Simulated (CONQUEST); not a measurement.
RuW:

```
CELL_PARAMETERS angstrom
2.76681 0.00000 0.00000
0.00000 4.46224 0.00000
0.00000 0.00000 4.79225
ATOMIC_POSITIONS crystal
W 0.00000 0.00000 0.33333
W 0.50000 0.00000 0.83333
Ru 0.00000 0.50000 0.00000
Ru 0.50000 0.50000 0.50000
```

The cell comes from a database or a generator and needn't be the stable form of this composition.

```yaml
Program: CONQUEST 1.3
Task: single point
Functional: PBEsol
Potentials_or_basis: PseudoDojo NC PBEsol, DZP, grid cutoff 120 Ha
k_mesh: 10 × 6 × 6
Occupations: fermi-dirac, width 0.05 eV
Spin: no spin polarisation
```

On this cell: pressure -0.7 GPa; largest force 0.010 eV/Å; band gap on the k mesh none (metal or under the smearing width).

The same run follows on a disturbed copy (atoms moved at random, drawn with an rms of 0.05 Å):

```xyz
4
Lattice="2.7668 0.0000 0.0000 0.0000 4.4622 0.0000 0.0000 0.0000 4.7923" Properties=species:S:1:pos:R:3 pbc="T T T"
W     0.0195    0.0040    1.5973
W     1.4029    0.0040    3.9934
Ru    0.0206    2.2316    4.7707
Ru    1.4040    2.2316    2.3745
```

Question: What changes?

Answer: The energy (extrapolated to zero smearing) moves by +0.3 meV/atom; pressure -0.8 GPa; largest force 0.068 eV/Å; band gap on the k mesh none (metal or under the smearing width).

Forces in eV/Å, atoms in the order of the input:
```
W    0.008 -0.029 -0.060
W    0.008 -0.029 -0.060
Ru  -0.015  0.032  0.058
Ru  -0.015  0.032  0.058
```

Stress tensor (GPa, compression positive):
```
 1.10 -0.02 -0.03
-0.02 -3.16  0.02
-0.03  0.02 -0.26
```

The forces don't sum to zero, so they hold noise of the program's grid.

Caveats: the box holds several primitive cells, so bands are folded and the points are those of the box's own zone; the basis of atomic orbitals isn't converged, which shifts pressures, moduli and gaps.

Timing: of two timed runs behind this (PBEsol single point), the shorter took 4 min of wall time and the longer 4.1 min, on one thread of Intel Xeon Platinum 8488C (Sapphire Rapids). Launch command: `OMP_NUM_THREADS=1 Conquest`. The hosts were shared with other jobs, which can slow a run.
